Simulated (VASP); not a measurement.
## CaHI under changes of volume

One of the cells (25.191 Å³/atom); the others are scaled copies at fixed shape and fractional positions:

```
I Ca H
1.0
     4.09796    0.00000    0.00000
     0.00000    4.09796    0.00000
     0.00000    0.00000    9.00021
I Ca H
2 2 2
Direct
  0.50000 0.00000 0.32500
  0.00000 0.50000 0.67500
  0.50000 0.00000 0.84000
  0.00000 0.50000 0.16000
  0.50000 0.50000 0.00000
  0.00000 0.00000 0.00000
```

```yaml
Program: VASP 6.6.1
Functional: PBE
Potentials_or_basis: VASP PAW PBE potentials, release 64 (I, Ca_sv, H)
Cutoff: 520 eV
k_mesh: 7 × 7 × 3
Occupations: fermi-dirac, width 0.05 eV
Spin: no spin polarisation
```

```csv
volume (Å³/atom),energy over the lowest point (meV/atom),pressure (GPa),gap on the mesh (eV),largest force (eV/Å)
23.215,2.02,1.0,3.32,0.973
23.709,0.00,0.2,3.33,0.952
24.203,0.18,-0.4,3.35,0.932
25.191,?,?,?,?
25.684,11.81,-2.1,3.36,0.882
26.178,18.79,-2.5,3.36,0.868
```

**Question.** What does the run at 25.191 Å³/atom give?

**Answer.** Energy over the lowest point 6.28 meV/atom; pressure -1.6 GPa; gap on the mesh 3.36 eV; largest force 0.897 eV/Å.

Worked out: A Birch-Murnaghan fit of order 3 (a polynomial in V^(-2/3)) to the other rows has its minimum at 23.91 Å³/atom with B0 = V·E''(V) = 33 GPa and B' = 4.1 at fixed shape and positions, which overstates the stiffness. It gives 6.28 meV/atom at 25.191 Å³/atom, against the run's 6.28, and -dE/dV = -1.5 GPa, against -1.6. A parabola through the other rows of the gap, of slope 0.159 eV per unit of ln V there, gives 3.36 eV, against the run's 3.36.

Energies are extrapolated to zero smearing.

Caveats: spin-orbit coupling is left out, which moves the levels of the heavy elements; an odd mesh through Γ misses points on the zone boundary, where band edges often lie.

Timing: 6 timed runs behind this (PBE equation of state; inputs of 6 atoms) took 81 s to 1.7 min of wall time each (median 97 s), on one MPI rank of Intel Xeon Platinum 8259CL (Skylake/Cascade Lake). Launch command: `mpirun -np 1 vasp_std > vasp.out`. The hosts were shared with other jobs.
